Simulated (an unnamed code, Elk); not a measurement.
CsH: computed DOS

```
CELL_PARAMETERS angstrom
3.81841 0.00000 0.00000
0.00000 3.81841 0.00000
0.00000 0.00000 3.81841
ATOMIC_POSITIONS crystal
Cs 0.00000 0.00000 0.00000
H 0.50000 0.50000 0.50000
```

Structure from Materials Project entry mp-632319 (possibly hypothetical), not relaxed further.

Spin–orbit coupling is left out, though it moves levels of the heavy atoms by tenths of an eV or more.

Level of theory: Elk 11.2.3 with local patches, DFT, PBE, all-electron APW+lo, Dirac cores, scalar-relativistic bands.

Sampling and basis: a Γ-centred 6×6×6 k mesh, Fermi–Dirac smearing of 0.0272 eV, R·Kmax = 8 on the mean sphere radius, lmax = 10, no spin polarisation; Elk's stock basis has no local orbital for empty d or f shells, so empty levels can lie too high; the unnamed code's LAPW agrees with Elk's plain run of this crystal within 0.15 eV in the gap (where the two part, Elk's levels and gaps are left out).

States per eV and cell, averaged over 0.6 eV, from -2.1 to 3.5 eV, with energies (bin centres) from the valence-band top; empty bins are left out. The partial columns, the largest 5 alone, are parts inside the muffin-tin spheres by angular momentum, or the part between the spheres (interstitial), summed over atoms of an element.

| E (eV) | total | interstitial | H s | Cs d | Cs p | Cs s |
| --- | --- | --- | --- | --- | --- | --- |
| -1.9 | 0.02 | 0.01 | 0.01 | 0.00 | 0.00 | 0.00 |
| -1.4 | 0.38 | 0.23 | 0.12 | 0.01 | 0.02 | 0.01 |
| -0.8 | 2.68 | 1.54 | 0.92 | 0.07 | 0.12 | 0.02 |
| -0.2 | 0.38 | 0.21 | 0.14 | 0.01 | 0.02 | 0.00 |
| 2.7 | 0.03 | 0.02 | 0.00 | 0.01 | 0.00 | 0.00 |
| 3.3 | 0.73 | 0.52 | 0.01 | 0.16 | 0.01 | 0.03 |

Problem. Which of the resolved shells contributes most in the top eV of the valence band?

Solution. H s, with 35 % of all states there; Cs p follows with 4 %.

Wall time with 2 atoms in the input: unnamed code, 5.7 s on one thread of Arm Neoverse V1 (shared, so rough). The unnamed code was a development build.
